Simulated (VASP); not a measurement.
Crystal: TiBr2.

```
Ti Br
1.0
     3.62900    0.00000    0.00000
    -1.81450    3.14281    0.00000
     0.00000    0.00000    6.49200
Ti Br
1 2
Direct
  0.00000 0.00000 0.00000
  0.33333 0.66667 0.25000
  0.66667 0.33333 0.75000
```

```yaml
Program: VASP 6.6.1
Task: relaxation of cell and atoms
Functional: PBE
Potentials_or_basis: VASP PAW PBE potentials, release 64 (Ti_sv, Br)
Cutoff: 520 eV
k_mesh: 8 × 8 × 4
Occupations: gaussian, width 0.1 eV
Spin: no spin polarisation
```

At the start: pressure -0.9 GPa; volume 24.68 Å³/atom.

Task: How do energy, volume and symmetry change on relaxing?

Result: Over 26 steps the energy falls by 20.7 meV/atom and the volume is 26.15 Å³/atom (+5.9 %); space group P-3m1 (No. 164, to 0.05 Å).

The path:
```
step  energy change (eV)  largest force (eV/Å)  pressure (GPa)  volume (Å³)
   1              0.0000                0.1018           -0.91        74.04
   2             -0.0198                0.0294            0.24        72.55
   3             -0.0244                0.1333            1.22        71.42
   4             -0.0371                0.0202            0.81        71.77
   5             -0.0407                0.2136            0.02        72.43
   6             -0.0429                0.1226            0.30        72.19
   7             -0.0447                0.1285            0.15        72.59
   8             -0.0481                0.1472           -0.30        73.79
   9             -0.0467                0.1859           -1.13        76.23
  10             -0.0488                0.1600           -0.63        74.71
  11             -0.0498                0.1435           -0.54        74.77
  12             -0.0520                0.0916           -0.36        74.96
  13             -0.0542                0.0112            0.06        75.35
  14             -0.0542                0.0315            0.12        75.43
  15             -0.0552                0.0298            0.11        75.59
  16             -0.0577                0.0217            0.11        76.09
  17             -0.0609                0.0056            0.06        77.06
  18             -0.0615                0.0222            0.11        78.95
  19             -0.0620                0.0075            0.10        78.22
  20             -0.0621                0.0060            0.07        78.16
  21             -0.0618                0.0035            0.09        77.61
  22             -0.0620                0.0034            0.12        78.02
  23             -0.0620                0.0050            0.10        78.09
  24             -0.0621                0.0303           -0.09        78.49
  25             -0.0621                0.0207           -0.03        78.34
  26             -0.0622                0.0093           -0.01        78.44
```

Final structure:
```
Ti Br
1.0
     3.51393    0.00000    0.00000
    -1.75696    3.04315    0.00000
     0.00000    0.00000    7.33582
Ti Br
1 2
Cartesian
  0.0000 0.0000 0.0000
  0.0000 2.0288 1.6835
  1.7570 1.0144 5.6524
```

Caveat: this functional lacks dispersion, which binds the layers, so the pressure and a relaxed spacing across them are unreliable.

Cost: the PBE cell relaxation behind this (3 atoms in its input) needed 9.4 min of wall time on one MPI rank of Intel Xeon Platinum 8259CL (Skylake/Cascade Lake). Launch command: `mpirun -np 1 vasp_std > vasp.out`. The host was shared, so the time is rough.
